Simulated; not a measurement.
# InGaAs2: how the plane-wave cutoff moves the results

Computed with an electronic-structure code, DFT PBEsol, scalar-relativistic, plane waves, PAW.

```cif
data_structure
_symmetry_space_group_name_H-M 'P 1'
_symmetry_Int_Tables_number 1
_cell_length_a 7.4077
_cell_length_b 7.4437
_cell_length_c 7.3571
_cell_angle_alpha 33.186
_cell_angle_beta 33.012
_cell_angle_gamma 33.391
_cell_volume 108.25
loop_
_atom_site_label
_atom_site_type_symbol
_atom_site_fract_x
_atom_site_fract_y
_atom_site_fract_z
_atom_site_occupancy
In1 In 0.62434 0.61782 0.63166 1
Ga1 Ga 0.13148 0.12069 0.11311 1
As1 As 0.99095 0.02490 0.99502 1
As2 As 0.49374 0.49336 0.50479 1
```

The Γ-centred k-mesh is 8×8×8 and the occupation rule is Gaussian smearing, 0.1 eV. The spin treatment is unpolarised and the valence charge of the PAW sets is In 13, Ga 13, As 15.

The atoms stay fixed while the plane-wave cutoff is varied. ΔE is the energy extrapolated to zero smearing, less that of the reference run (600 eV). The cell was strained and its atoms displaced at random, so that forces don't vanish. Pressure is positive in compression and holds a correction for the finite cutoff (Pulay stress).

Times are rough; the reference took 2.2 min on 1 thread of Oxide Virtual Turin-like Processor (Zen 5), with other jobs on the host, peak memory 1.3 GiB.

(1) Tried: 200, 250, 300, 350, 420, 600 eV. From which plane-wave cutoff on does the energy per atom stay within 100, 10 and 1 meV of the reference?

Results:

(1) 300 for 100 meV, 350 for 10 meV, none but the reference for 1 meV. The reference itself isn't shown to be converged. At 350 eV, where the energy is within 10 meV, force components already agree to within 0.002 eV/Å, where the largest force is 0.883 eV/Å.

```
cutoff (eV)  ΔE (meV/atom) P (GPa) largest change of a force component (eV/Å) gap on mesh (eV) plane waves at Γ  wall time (s)
        200           6422    -2.91                                       0.243             0.078               679             28
        250            889    -3.42                                       0.028             0.067               995             35
        300           81.0    -2.84                                       0.016             0.068              1261             70
        350           5.23    -2.94                                       0.002             0.068              1629             74
        420           1.10    -2.97                                       0.001             0.068              2103             65
        600           0.00    -2.97                                       0.000             0.068              3621            130
```